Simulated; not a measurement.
How much do the gradients of Be12Fe depend on the method?

Cell: a computed structure from the Materials Project (it need not be an observed phase).

Space group I4/mmm (No. 139); a = 7.1699, c = 4.1241 Å.

| site | Wyckoff | site symmetry | x | y | z |
| --- | --- | --- | --- | --- | --- |
| Be1 | 8f | ..2/m | 0.2500 | 0.2500 | 0.7500 |
| Be5 | 8i | m2m. | 0.0000 | 0.3467 | 0.0000 |
| Be9 | 8j | m2m. | 0.5000 | 0.2865 | 0.0000 |
| Fe | 2a | 4/mmm | 0.0000 | 0.0000 | 0.0000 |

One atom of each set is listed; the run and its k-mesh use a cell of 13 atoms with edges of 5.47, 5.47, 5.47 Å.

First run. All values are calculated (DFT, PBE, plane waves and PAW, scalar-relativistic, collinear spin, 420 eV cutoff, Γ-centred 9×9×9 k-points, Fermi–Dirac smearing 0.05 eV), not measured. Start moments as typed (μB): 3 on each Fe, none on the rest.

| site | V_zz (10²¹ V/m²) | η | m (μB) |
| --- | --- | --- | --- |
| Be1 | -0.24 | 0.61 | 0.00 |
| Be5 | 0.22 | 0.37 | 0.00 |
| Be9 | 0.22 | 0.80 | 0.00 |
| Fe | -1.84 | 0.00 | 0.00 |

Second run. The same atoms and settings, except that the functional is r2SCAN and the cutoff is 500 eV.

Problem. Given the first result, estimate the second.

Solution. 

| site | V_zz | η | change of V_zz | m (μB) |
| --- | --- | --- | --- | --- |
| Be1 | 0.22 | 0.62 | – | -0.01 |
| Be5 | -0.15 | 0.74 | – | -0.02 |
| Be9 | 0.25 | 0.57 | +0.03 | -0.03 |
| Fe | -4.52 | 0.00 | -2.68 | 2.08 |

The largest change of V_zz along a kept axis is on Fe, from -1.84 to -4.52. Where |V_zz| stays above 0.1 and the axes keep their order, η moves most on Be9, from 0.80 to 0.57. On Be1, Be5 the largest principal value lies along another axis in the second run, so the two V_zz can't be compared directly. The absolute magnetisation of the cell goes from 0.0 to 2.8 μB. Isomer shifts (Fe against α-Fe, from the density at the nucleus and a line fitted to measured compounds for each functional; the lines scatter by about 0.1 mm/s, so smaller changes between functionals mean little): Fe 0.66 → 0.60 mm/s.

The run finds no gap above 0.1 eV (a metal, or nearly one), so the gradients can move by 10 % or more with the k-mesh. With these PAW files V_zz is typically within 2 to 3 % of all-electron values, but misses above 10 % occur on Fe.
For the first run: The largest force is 0.3 eV/Å, so the atoms aren't at the calculated equilibrium and relaxing them would move these values. The start moments die out, and the run ends without spin.
For the second run: The program didn't check the stability of this electronic state in full, so a lower one may lie near. The magnetic order is the one that the run reached from its start moments, not necessarily the measured one.

Time and hardware: of two timed runs behind this (inputs of 13 atoms), the shorter took 90 s of wall time and the longer 3.3 min, on one thread of Arm Neoverse V1. Launch command: `dft run input.yaml --threads 1 --pin off --max-ram 2560MiB --backend cpu --events-out ev --progress --plain --runs-dir out`. The hosts were shared with other jobs. The program was a development build.
